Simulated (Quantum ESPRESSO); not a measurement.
# Sn2Pt (Fm-3m) in Quantum ESPRESSO: single point with PBEsol

Aim: the single point of Sn2Pt with PBEsol.

Program: Quantum ESPRESSO 7.5. These are calculated values, not measurements. Logs are shortened: lines on timing, memory, paths and dates and some standing lists are left out, and cuts for length are marked.

## (1) Starting point

It takes space group Fm-3m (No. 225, cubic). The conventional cell has a = 6.425 Å, b = 6.425 Å, c = 6.425 Å, α = 90.00°, β = 90.00°, γ = 90.00°. Pt (site symmetry m-3m) has 8 Sn at 2.78 Å as nearest neighbours. Sn (site symmetry -43m) is surrounded by 4 Pt at 2.78 Å.

## (2) Single point, PBEsol

run.py reads:

```python
import numpy as np
from ase.calculators.espresso import Espresso, EspressoProfile
from ase.io import read

atoms = read('Sn2Pt.cif')

input_data = {
    'control': {'calculation': 'scf', 'prefix': 'pwscf', 'outdir': './tmp', 'tprnfor': True, 'tstress': True, 'disk_io': 'nowf'},
    'system': {'ecutwfc': 68.0, 'ecutrho': 544.0, 'nbnd': 31, 'occupations': 'smearing', 'smearing': 'fd', 'degauss': 0.00367493},
    'electrons': {'conv_thr': 6e-10, 'electron_maxstep': 120, 'mixing_beta': 0.5},
}
pseudopotentials = {'Sn': 'sn_pbesol_v1.4.uspp.F.UPF', 'Pt': 'pt_pbesol_v1.4.uspp.F.UPF'}
profile = EspressoProfile(command='mpirun -n 2 pw.x -nk 2', pseudo_dir='pseudo')
dft = Espresso(profile=profile, input_data=input_data, pseudopotentials=pseudopotentials, kpts=(7, 7, 7), koffset=(0, 0, 0))
atoms.calc = dft

print(f'energy {atoms.get_potential_energy():.8f} eV')
print('forces (eV/A)')
print(np.round(atoms.get_forces(), 6))
print('stress (eV/A^3, Voigt)')
print(np.round(atoms.get_stress(), 8))
print(f'Fermi level {dft.get_fermi_level():.4f} eV')
```

Sn2Pt.cif reads:

```cif
data_Sn2Pt
_cell_length_a 4.54316107
_cell_length_b 4.54316107
_cell_length_c 4.54316107
_cell_angle_alpha 60.00000000
_cell_angle_beta 60.00000000
_cell_angle_gamma 60.00000000
_space_group_name_H-M_alt 'P1'
_space_group_name_Hall 'P 1'
_space_group_IT_number 1
loop_
_space_group_symop_operation_xyz
'x,y,z'
loop_
_atom_site_label
_atom_site_type_symbol
_atom_site_symmetry_multiplicity
_atom_site_Wyckoff_symbol
_atom_site_fract_x
_atom_site_fract_y
_atom_site_fract_z
_atom_site_occupancy
Pt1 Pt 1 a 0.0000000000 0.0000000000 0.0000000000 1
Sn1 Sn 1 a 0.7500000000 0.7500000000 0.7500000000 1
Sn2 Sn 1 a 0.2500000000 0.2500000000 0.2500000000 1
```

Potentials or basis: GBRV 1.5 PBEsol.

Started as:

```console
$ OMP_NUM_THREADS=1 python run.py
```

Standard output:

```text
energy -7190.55953225 eV
forces (eV/A)
[[ 0.0e+00  0.0e+00  0.0e+00]
 [ 0.0e+00 -0.0e+00  1.9e-05]
 [ 0.0e+00  0.0e+00 -1.9e-05]]
stress (eV/A^3, Voigt)
[-0.0081918 -0.0081918 -0.0081918 -0.         0.        -0.       ]
Fermi level 14.3658 eV
```

espresso.pwi:

```text
&CONTROL
   calculation      = 'scf'
   tstress          = .true.
   tprnfor          = .true.
   outdir           = './tmp'
   prefix           = 'pwscf'
   disk_io          = 'nowf'
   pseudo_dir       = 'pseudo'
/
&SYSTEM
   nbnd             = 31
   ecutwfc          = 68.0
   ecutrho          = 544.0
   occupations      = 'smearing'
   degauss          = 0.00367493
   smearing         = 'fd'
   ntyp             = 2
   nat              = 3
   ibrav            = 0
/
&ELECTRONS
   electron_maxstep = 120
   conv_thr         = 6e-10
   mixing_beta      = 0.5
/
&IONS
/
&CELL
/
&FCP
/
&RISM
/
ATOMIC_SPECIES
Pt 195.084 pt_pbesol_v1.4.uspp.F.UPF
Sn 118.71 sn_pbesol_v1.4.uspp.F.UPF

K_POINTS automatic
7 7 7  0 0 0

CELL_PARAMETERS angstrom
4.54316107000000 0.00000000000000 0.00000000000000
2.27158053500000 3.93449290010449 0.00000000000000
2.27158053500000 1.31149763336816 3.70947548025895

ATOMIC_POSITIONS angstrom
Pt 0.0000000000 0.0000000000 0.0000000000  
Sn 6.8147416050 3.9344929001 2.7821066102  
Sn 2.2715805350 1.3114976334 0.9273688701
```

espresso.pwo:

```text
This program is part of the open-source Quantum ESPRESSO suite
     for quantum simulation of materials; please cite
         "P. Giannozzi et al., J. Phys.:Condens. Matter 21 395502 (2009);
         "P. Giannozzi et al., J. Phys.:Condens. Matter 29 465901 (2017);
         "P. Giannozzi et al., J. Chem. Phys. 152 154105 (2020);
     in publications or presentations arising from this work. More details at

Warning: card &CELL ignored
Warning: card &FCP ignored
Warning: card &RISM ignored

     Message from routine setup:
     using ibrav=0 with symmetry is DISCOURAGED, use correct ibrav instead

     K-points division:     npool     =       2
     Subspace diagonalization in iterative solution of the eigenvalue problem:
     a serial algorithm will be used

     G-vector sticks info
     --------------------
     sticks:   dense  smooth     PW     G-vecs:    dense   smooth      PW
     Sum        2749    1381    397                95801    33823    5209

     Using Slab Decomposition

     bravais-lattice index     =            0
     lattice parameter (alat)  =       8.5853  a.u.
     unit-cell volume          =     447.4618 (a.u.)^3
     number of atoms/cell      =            3
     number of atomic types    =            2
     number of electrons       =        44.00
     number of Kohn-Sham states=           31
     kinetic-energy cutoff     =      68.0000  Ry
     charge density cutoff     =     544.0000  Ry
     scf convergence threshold =      6.0E-10
     mixing beta               =       0.5000
     number of iterations used =            8  plain     mixing
     Exchange-correlation= SLA  PW   PSX  PSC
                           (   1   4  10   8   0   0   0)

     celldm(1)=   8.585330  celldm(2)=   0.000000  celldm(3)=   0.000000
[... 165 lines left out ...]
     estimated scf accuracy    <       0.00028725 Ry

     iteration #  7     ecut=    68.00 Ry     beta= 0.50
     Davidson diagonalization with overlap
     c_bands:  1 eigenvalues not converged
     ethr =  6.53E-07,  avg # of iterations =  6.5

     negative rho (up, down):  1.728E-01 0.000E+00

     total energy              =    -528.49638842 Ry
     estimated scf accuracy    <       0.00011359 Ry
[... 46 lines left out ...]
     iteration # 13     ecut=    68.00 Ry     beta= 0.50
     Davidson diagonalization with overlap
     ethr =  2.95E-12,  avg # of iterations =  2.0

     negative rho (up, down):  1.728E-01 0.000E+00

     End of self-consistent calculation

          k = 0.0000 0.0000 0.0000 (  4279 PWs)   bands (ev):

   -38.9641 -38.9641 -38.9641  -7.5773  -7.5773  -7.4738  -7.4738  -7.4738
    -7.3288  -7.3288  -7.3288  -7.2111  -7.2111   2.4433   8.9739   8.9739
     8.9739  10.6663  10.6663  11.3818  16.7223  16.7223  16.7223  17.0339
    17.0339  17.0339  18.2826  18.2826  18.2826  18.6723  21.9481
[... 262 lines left out ...]
   -38.9647 -38.9644 -38.9643  -7.5315  -7.4847  -7.4564  -7.4099  -7.4013
    -7.3903  -7.3877  -7.3486  -7.3325  -7.2500   5.3859   6.5386   8.1663
     9.4400  10.1407  10.4228  10.8261  11.0526  12.0155  14.7431  17.2734
    18.4393  20.5345  21.5719  21.7799  23.9433  24.8013  25.1110

          k = 0.1429-0.5774-0.4082 (  4236 PWs)   bands (ev):

   -38.9647 -38.9643 -38.9643  -7.5429  -7.4956  -7.4623  -7.3996  -7.3965
    -7.3951  -7.3939  -7.3463  -7.3252  -7.2346   5.7268   6.5652   7.5475
     9.9618  10.3149  10.4329  10.4630  11.3110  11.4390  14.1736  16.8533
    20.2863  20.3482  21.9665  22.5131  23.9659  24.4971  25.3168
[... 17 lines left out ...]
   -38.9645 -38.9644 -38.9642  -7.4997  -7.4442  -7.4306  -7.4248  -7.4238
    -7.3813  -7.3709  -7.3622  -7.3611  -7.2957   4.8263   6.3803   8.8299
     9.7473   9.9127  10.1915  11.0540  11.2849  13.2380  15.1878  16.9883
    18.0223  19.2175  20.7115  21.2556  21.2558  24.0512  25.8244

          k = 0.2857-0.6598-0.2916 (  4230 PWs)   bands (ev):

   -38.9646 -38.9645 -38.9642  -7.4951  -7.4849  -7.4611  -7.4337  -7.3991
    -7.3925  -7.3703  -7.3500  -7.3132  -7.2940   5.9439   6.0370   8.1746
     9.0358  10.2328  10.4292  10.7163  11.0151  12.1606  15.6255  17.2098
    18.5473  19.8739  20.2435  21.9946  23.9565  24.6319  25.2787

     the Fermi energy is    14.3658 ev

!    total energy              =    -528.49642398 Ry
     estimated scf accuracy    <          2.2E-10 Ry
     smearing contrib. (-TS)   =      -0.00067728 Ry
     internal energy E=F+TS    =    -528.49574670 Ry

     The total energy is F=E-TS. E is the sum of the following terms:
     one-electron contribution =    -161.11069034 Ry
     hartree contribution      =     113.67096889 Ry
     xc contribution           =    -141.99546314 Ry
     ewald contribution        =    -339.06056212 Ry

     convergence has been achieved in  13 iterations

     negative rho (up, down):  1.728E-01 0.000E+00

     Forces acting on atoms (cartesian axes, Ry/au):

     atom    1 type  1   force =     0.00000000    0.00000000    0.00000000
     atom    2 type  2   force =     0.00000000   -0.00000000    0.00000075
     atom    3 type  2   force =     0.00000000    0.00000000   -0.00000075

     Total force =     0.000001     Total SCF correction =     0.000001
     SCF correction compared to forces is large: reduce conv_thr to get better values

     Computing stress (Cartesian axis) and pressure

     negative rho (up, down):  1.728E-01 0.000E+00
          total   stress  (Ry/bohr**3)                   (kbar)     P=       13.12
   0.00008922   0.00000000  -0.00000000           13.12        0.00       -0.00
   0.00000000   0.00008922   0.00000000            0.00       13.12        0.00
   0.00000000   0.00000000   0.00008922            0.00        0.00       13.12

=------------------------------------------------------------------------------=
   JOB DONE.
=------------------------------------------------------------------------------=
```

Wall time 85 s (2 MPI ranks of Arm Neoverse V2, shared host); peak memory 0.56 GiB.

Results:

```yaml
Free_energy: -7190.5602 eV
Pressure: 1.3 GPa
Band_gap_on_the_k_mesh: none (metal or under the smearing width)
```

Levels at points of the mesh, in eV from the Fermi level:
```csv
k point,band 20,band 21,band 22,band 23,band 24,band 25
"(0.00, 0.00, 0.00)",-2.98,2.36,2.36,2.36,2.67,2.67
```

The run has no spin-orbit coupling, so splittings on Pt are missing.
